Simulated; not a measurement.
## AlRu: the effect of functional

Crystal: AlRu.

```xyz
2
Lattice="3.0503 0.0000 0.0000 0.0000 3.0503 0.0000 0.0000 0.0000 3.0503" Properties=species:S:1:pos:R:3 pbc="T T T"
Ru    1.5251    1.5251    1.5251
Al    0.0000    0.0000    0.0000
```

The cell isn't the ideal one: volume scaled by 1.06.

Alike in all runs:

```yaml
Program: an electronic-structure code
Task: single point
Potentials_or_basis: all-electron LAPW, scalar-relativistic
Cutoff: 230 eV (chosen from the basis error)
Basis_error_allowed: 0.001 eV/atom
k_mesh: 9 × 9 × 9
Occupations: fermi-dirac, width 0.05 eV
Spin: no spin polarisation
```

```tsv
functional	pressure (GPa)
LDA	?
PBEsol	-13.8
r2SCAN	-12.8
```

Q: What does the run with functional LDA give?

A: Pressure -18.1 GPa.

Runs at the PBE level aren't shown here.

Timing: 3 timed runs behind this (inputs of 2 atoms) needed 13 to 19 s of wall time each, on one thread of Intel Xeon at 2.5 GHz (Skylake/Cascade Lake). The hosts were shared with other jobs. The program was a development build.
